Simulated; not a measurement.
**What is wrong with this input? (NbAs₂)**

Someone meant to compute NbAs₂ with PBE, plane waves and PAW and wrote this input.

```yaml
crystal:
  lattice:
    - [4.684, -1.698, 0.0]
    - [4.684, 1.698, 0.0]
    - [-3.83093, 0.0, 6.79326]
  atoms:
    - { symbol: Nb, position: [0.7217, 0.0, 1.3349] }
    - { symbol: Nb, position: [4.8153, 0.0, 5.4584] }
    - { symbol: As, position: [3.3872, 0.0, 0.7364] }
    - { symbol: As, position: [2.1499, 0.0, 6.0569] }
    - { symbol: As, position: [6.2483, 0.0, 3.2064] }
    - { symbol: As, position: [-0.7112, 0.0, 3.5868] }
basis:
  ecutwfc: 420
kpoints:
  mp_grid: { grid: [6, 6, 4] }
hamiltonian:
  xc: pbe
scf:
  occupations: { method: gaussian, width: 0.1 }
  max_iter: 72
output:
  forces: true
  stress: true
  eigenvalues: true
```

Command:

```bash
dft run input.yaml --threads 1 --pin off --max-ram 2560MiB --backend cpu --events-out ev --progress --plain --runs-dir out
```

Output, shortened (HF is the Harris–Foulkes energy, dr2 the density residual in eV):

```text
Pseudopotential: Nb, paw, valence charge 13, recommended cutoff 420 eV (normal)
Pseudopotential: As, paw, valence charge 15, recommended cutoff 420 eV (normal)
Crystal: 6 atoms, lattice volume = 108.059 Å³
Basis set: ecut = 420 eV, 2131 PW (Γ), exchange–correlation on 72×72×108 points (8 copies of the dense FFT grid, shifted against one another)
Bands: 52, of which v1, the nominal top of the filled ones, is band 43 counted from 1 (42 counted from 0)
Symmetry: 1 space group operations
Space group: P1 (ITA 1), of the structure as read, at distance tolerance 4.8e-5 Å
k-points: 76 of 144 (time reversal used)
Initial density: superposition of atomic densities, corrected by the library's trained network
SCF iter   1: HF=-94338.088749 eV  Δρ=6.37e0  dr2=9.44e4
SCF iter   2: HF=-57917.351546 eV  Δρ=4.58e0  dr2=4.39e4
SCF iter   3: HF=-29407.274079 eV  Δρ=1.45e0  dr2=2.48e3
automatic band count: iteration 3 solves 51 bands in place of 52: the levels show a gap, and the empty bands left out lie too high to hold charge; the band table lists the bands solved (type scf.n_extra_bands for more)
SCF iter   4: HF=-28091.383670 eV  Δρ=7.29e-1  dr2=1.54e3
   ...
automatic band count: iteration 5 solves 52 bands in place of 51: the levels no longer show a gap clear of their residuals, so the SCF keeps every band
SCF iter  16: HF=-27836.803459 eV  Δρ=1.86e-5  dr2=3.61e-7
SCF iter  17: HF=-27836.803461 eV  Δρ=9.24e-6  dr2=1.36e-7
SCF iter  18: F=-27836.803461 eV  HF=-27836.803461 eV  Δρ=2.60e-6  dr2=6.38e-9
SCF 1 converged in 18 iterations: F = -27836.803461 eV  dr2 = 6.38e-9
SCF converged after 18 iterations
Free energy (F): -27836.803461 eV
E sigma→0 (E₀):  -27836.799087 eV
Entropy (-TS):   -0.008749 eV (-1.458 meV/atom)
Fermi energy:    15.638717 eV
--- Forces (eV/Å), atoms counted from 1 ---
  atom   1  Nb    78.79215274   322.77950568 -1717.75511178
  atom   2  Nb   -78.78114434  -322.78623456  1717.76894920
  atom   3  As   -85.05601432  -128.09749933   780.43699313
  atom   4  As    85.16685669   128.70491708  -783.60267691
  atom   5  As   -96.20587903  -123.84976867   775.70026050
  atom   6  As    96.08402742   123.24907025  -772.54821880
--- Stress (GPa, compression-positive) ---
       95.770256      33.709851    -313.305844
       33.709847     165.175512    -807.135240
     -313.305833    -807.135260    4523.488467
  P = ⅓ Tr σ = 1594.8114 GPa (15948.114 kbar)
```

Task: The run finished without an error. What is wrong all the same?

Result: The fault is Cartesian positions typed as fractional ones. The positions, taken modulo the cell, no longer form the crystal. The cure is fractional positions.

Mended input, as a difference (which also takes the mesh and iteration limit of the reference run):

```diff
 crystal:
   atoms:
-    - { symbol: Nb, position: [0.7217, 0.0, 1.3349] }
-    - { symbol: Nb, position: [4.8153, 0.0, 5.4584] }
-    - { symbol: As, position: [3.3872, 0.0, 0.7364] }
-    - { symbol: As, position: [2.1499, 0.0, 6.0569] }
-    - { symbol: As, position: [6.2483, 0.0, 3.2064] }
-    - { symbol: As, position: [-0.7112, 0.0, 3.5868] }
+    - { symbol: Nb, position: [0.1574, 0.1574, 0.1965] }
+    - { symbol: Nb, position: [0.8426, 0.8426, 0.8035] }
+    - { symbol: As, position: [0.4059, 0.4059, 0.1084] }
+    - { symbol: As, position: [0.5941, 0.5941, 0.8916] }
+    - { symbol: As, position: [0.86, 0.86, 0.472] }
+    - { symbol: As, position: [0.14, 0.14, 0.528] }
 kpoints:
-  mp_grid: { grid: [6, 6, 4] }
+  mp_grid: { grid: [12, 12, 6] }
 scf:
-  max_iter: 72
```

Result of the mended run: a largest force of 0.135 eV/Å, no gap. The faulty run's energy lay 116 eV per atom higher.

Time of the mended run: 100 s on 1 thread of Intel(R) Xeon(R) Processor @ 2.70GHz, on a shared host, peak memory 1.1 GiB.